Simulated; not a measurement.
Here is a calculation.

Contents of input.yaml:

```yaml
crystal:
  lattice:
    - [0.0, 2.9, 2.9]
    - [2.9, 0.0, 2.9]
    - [2.9, 2.9, 0.0]
  atoms:
    - { symbol: Sn, position: [0.5, 0.5, 0.5] }
    - { symbol: S, position: [0.0, 0.0, 0.0] }
hamiltonian:
  xc: lda
  pseudopotentials: { kind: paw }
kpoints:
  mp_grid: { grid: [6, 6, 6] }
scf:
  occupations: { method: fixed }
phonons:
  method: dfpt
  dielectric: true
  rigid_motions: translations
```

Potentials or basis: built-in PAW.

The run is started by

```sh
$ dft run input.yaml --threads 2 --pin off --max-ram 5632MiB --backend cpu --events-out ev --progress --plain --runs-dir out
```

Problem. What does it give for the highest phonon frequency at Γ, LO-TO splitting left out?

Solution. 0 cm⁻¹.

Problem. Predict the most unstable mode.

Solution. 52i cm⁻¹.

Problem. Predict the band gap on the k mesh.

Solution. 0.67 eV, direct.

Phonon frequencies in cm⁻¹ (negative: imaginary):
```csv
q point,frequencies
"(0.000, 0.000, 0.000)",-52 -52 -52 0 0 0
```

Caveat: some modes are imaginary; spin-orbit coupling is left out, which moves the levels of the heavy elements. A k mesh can miss the band edges.

Cost: the LDA phonon run behind this took 80 s (wall time) on 2 threads of Arm Neoverse V1, with a peak memory of 1.3 GiB. The host was shared with other jobs. The program was a development build.
